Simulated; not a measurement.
**Zr2CN: phonons with PBEsol**

The system is Zr2CN.

```xyz
4
Lattice="1.6450 0.9497 5.3726 -1.6450 0.9497 5.3726 0.0000 -1.8995 5.3726" Properties=species:S:1:pos:R:3 pbc="T T T"
Zr    0.0000    0.0000    4.0445
Zr    0.0000    0.0000   12.0734
N     0.0000    0.0000    8.0589
C     0.0000    0.0000    0.0000
```

The cell comes from a database or a generator and needn't be the stable form of this composition.

| Item | Value |
| --- | --- |
| Program | unnamed code |
| Task | phonons |
| Functional | PBEsol |
| Potentials or basis | all-electron LAPW, scalar-relativistic |
| Cutoff | 266 eV (chosen from the basis error) |
| Basis error allowed | 0.002 eV/atom |
| k mesh | 9 × 9 × 9 |
| Occupations | fermi-dirac, width 0.05 eV |
| Spin | no spin polarisation |

The largest force is 0.088 eV/Å and the band gap on the k mesh is none (metal or under the smearing width). The highest phonon frequency at Γ is 612 cm⁻¹.

Forces in eV/Å, atoms in the order of the input:
```
Zr   0.000  0.000 -0.088
Zr   0.000  0.000  0.088
N    0.000  0.000  0.000
C    0.000  0.000  0.000
```

Levels at points of the mesh, in eV from the Fermi level:
| k point | band 33 | band 34 | band 35 | band 36 | band 37 | band 38 | band 39 | band 40 | band 41 | band 42 |
| --- | --- | --- | --- | --- | --- | --- | --- | --- | --- | --- |
| (0.00, 0.00, 0.00) | -4.55 | -1.04 | -0.84 | -0.84 | 0.16 | 0.16 | 0.16 | 2.01 | 2.01 | 3.65 |

Phonon frequencies in cm⁻¹ (negative: imaginary):
```csv
q point,frequencies
"(0.000, 0.000, 0.000)",0 0 0 163 163 294 422 422 464 544 544 612
```

Run time: 6.9 min on 2 threads of Arm Neoverse V2, on a shared host, peak memory 1 GiB.

Caveat: a metal's response needs a denser mesh.
